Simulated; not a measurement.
**YbAg under changes of volume**

One of the cells (24.892 Å³/atom); the others are scaled copies at fixed shape and fractional positions:

```
Yb Ag
1.0
     3.67870    0.00000    0.00000
     0.00000    3.67870    0.00000
     0.00000    0.00000    3.67870
Yb Ag
1 1
Direct
  0.50000 0.50000 0.50000
  0.00000 0.00000 0.00000
```

```yaml
Program: an electronic-structure code
Functional: PBE
Potentials_or_basis: built-in PAW
Cutoff: "420 eV (not typed: the program's choice for these potentials)"
k_mesh: 7 × 7 × 7
Occupations: fermi-dirac, width 0.05 eV
Spin: collinear spin, ferromagnetic start
Starting_moments: "[1.0, 0.0] μB"
```

```tsv
volume (Å³/atom)	energy over the lowest point (meV/atom)	pressure (GPa)
23.398	?	?
23.896	2.39	1.3
24.394	0.00	0.2
24.892	0.69	-0.7
25.389	4.08	-1.5
25.887	9.89	-2.2
26.385	17.84	-2.9
```

Task: What does the run at 23.398 Å³/atom give?

Result: Energy over the lowest point 8.21 meV/atom; pressure 2.4 GPa.

Worked out: A Birch-Murnaghan fit of order 3 (a polynomial in V^(-2/3)) to the other rows has its minimum at 24.52 Å³/atom with B0 = V·E''(V) = 47 GPa and B' = 4.9. It gives 8.24 meV/atom at 23.398 Å³/atom, against the run's 8.21, and -dE/dV = 2.5 GPa, against 2.4.

Energies are extrapolated to zero smearing.

Caveats: without U or exact exchange the f levels are misplaced, which can shift volumes; the starting moments weren't kept.

Cost: 7 timed runs behind this (PBE single point; inputs of 2 atoms) needed 3.1 to 3.9 s of wall time each (median 3.2 s), on 2 threads of Arm Neoverse V1. Launch command: `dft run input.yaml --threads 2 --pin off --max-ram 5120MiB --backend cpu --events-out ev --progress --plain --runs-dir out`. The hosts were shared with other jobs. The program was a development build.
